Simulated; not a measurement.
ScCuO2: single point with PBE

Crystal: ScCuO2.

```
Cu Sc O
1.0
     1.60775    0.92823    5.69633
    -1.60775    0.92823    5.69633
     0.00000   -1.85647    5.69633
Cu Sc O
1 1 2
Cartesian
  0.0000 0.0000 0.0000
  0.0000 0.0000 8.5445
  0.0000 0.0000 15.2912
  0.0000 0.0000 1.7978
```

```yaml
Program: an electronic-structure code
Task: single point
Functional: PBE
Potentials_or_basis: built-in PAW
Cutoff: "420 eV (not typed: the program's choice for these potentials)"
k_mesh: 7 × 7 × 7
Occupations: fermi-dirac, width 0.05 eV
Spin: no spin polarisation
```

```json
{
  "Pressure": "2.8 GPa",
  "Largest force": "0.906 eV/Å",
  "Band gap on the k mesh": "2.20 eV, indirect (least direct gap 2.33 eV)"
}
```

Forces on the atoms (eV/Å):
```
Cu   0.000  0.000  0.000
Sc   0.000  0.000  0.000
O    0.000  0.000 -0.906
O    0.000  0.000  0.906
```

Stress tensor (GPa, compression positive):
```
1.30 0.00 0.00
0.00 1.30 0.00
0.00 0.00 5.94
```

Levels at points of the mesh, in eV from the valence-band top:
```csv
k point,band 17,band 18,band 19,band 20,band 21,band 22,band 23,band 24,band 25,band 26
"(0.00, 0.00, 0.00)",-2.23,-1.30,-1.30,-0.90,-0.90,2.58,3.25,3.25,4.14,6.20
```

It took 1.4 s on 2 threads of Arm Neoverse V2 (shared host), peak memory 0.36 GiB.

Caveat: odd divisions of the mesh miss points on the zone boundary, where band edges often lie, so the gap on the mesh can be too wide; the pressure holds a Pulay correction of +0.5 GPa for the finite cutoff. A k mesh can miss the band edges.
